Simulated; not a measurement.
# ScPt: do energies and stresses tell the same story?

The calculation used DFT PBE, scalar-relativistic, plane waves, PAW.

Settings: cutoff 420 eV, Γ-centred mesh 14×14×14 on the computed 2-atom cell, Gaussian smearing of 0.10 eV; no spin polarisation.

Relaxed cell: Pm-3m, a = 3.303 Å, b = 3.303 Å, c = 3.303 Å, α = 90.00°, β = 90.00°, γ = 90.00°, 2 atoms in the primitive cell. Whether it is the stable form of this composition wasn't checked.

Energies at zero smearing and pressures from the stress tensor, at volumes with shape and atoms relaxed:
| V (Å³/atom) | E − E(first) (meV/atom) | P (GPa) |
| --- | --- | --- |
| 15.861 | 0.00 | 23.24 |
| 16.402 | -65.84 | 15.96 |
| 16.943 | -108.99 | 9.76 |
| 17.484 | -132.81 | 4.48 |
| 18.024 | -140.16 | -0.01 |
| 18.565 | -133.48 | -3.83 |
| 19.106 | -114.89 | -7.07 |
| 19.827 | -74.70 | -10.63 |

**Question.** Check P = −dE/dV between neighbouring volumes, and get the bulk modulus from the pressures alone.

**Answer.** With 1 eV/Å³ = 160.2 GPa:
```json
{"middle V (Å³/atom)": "16.132", "−ΔE/ΔV (GPa)": "19.509", "mean P (GPa)": "19.601"}
{"middle V (Å³/atom)": "16.672", "−ΔE/ΔV (GPa)": "12.786", "mean P (GPa)": "12.862"}
{"middle V (Å³/atom)": "17.213", "−ΔE/ΔV (GPa)": "7.057", "mean P (GPa)": "7.124"}
{"middle V (Å³/atom)": "17.754", "−ΔE/ΔV (GPa)": "2.177", "mean P (GPa)": "2.237"}
{"middle V (Å³/atom)": "18.295", "−ΔE/ΔV (GPa)": "-1.978", "mean P (GPa)": "-1.921"}
{"middle V (Å³/atom)": "18.835", "−ΔE/ΔV (GPa)": "-5.507", "mean P (GPa)": "-5.451"}
{"middle V (Å³/atom)": "19.466", "−ΔE/ΔV (GPa)": "-8.932", "mean P (GPa)": "-8.848"}
```

The two differ by 0.09 GPa at most. The mean of two end pressures misses the average over a step by about ΔV² P″/12, up to 0.10 GPa here; with that taken off 0.01 GPa remains. Around V = 18.024 Å³/atom, the two neighbours give B = −V ΔP/ΔV = 18.024 × 8.32 / 1.081 = 138.6 GPa, against B0 = 137.8 GPa from the Birch–Murnaghan fit of the energies.

Spin–orbit coupling is left out, which can shift energies with elements as heavy as these.

Wall time of the runs with 2 atoms in the input, where recorded: PBE single point (8 runs), 3.5 to 26 s each; PBE cell relaxation, 32 s. They ran on one thread of Intel Xeon Platinum 8375C (Ice Lake). Launch command: `dft run input.yaml --threads 1 --pin off --max-ram 2560MiB --backend cpu --events-out ev --progress --plain --runs-dir out`. This isn't a like-for-like benchmark. The hosts were shared, so the times are rough. The program was a development build.
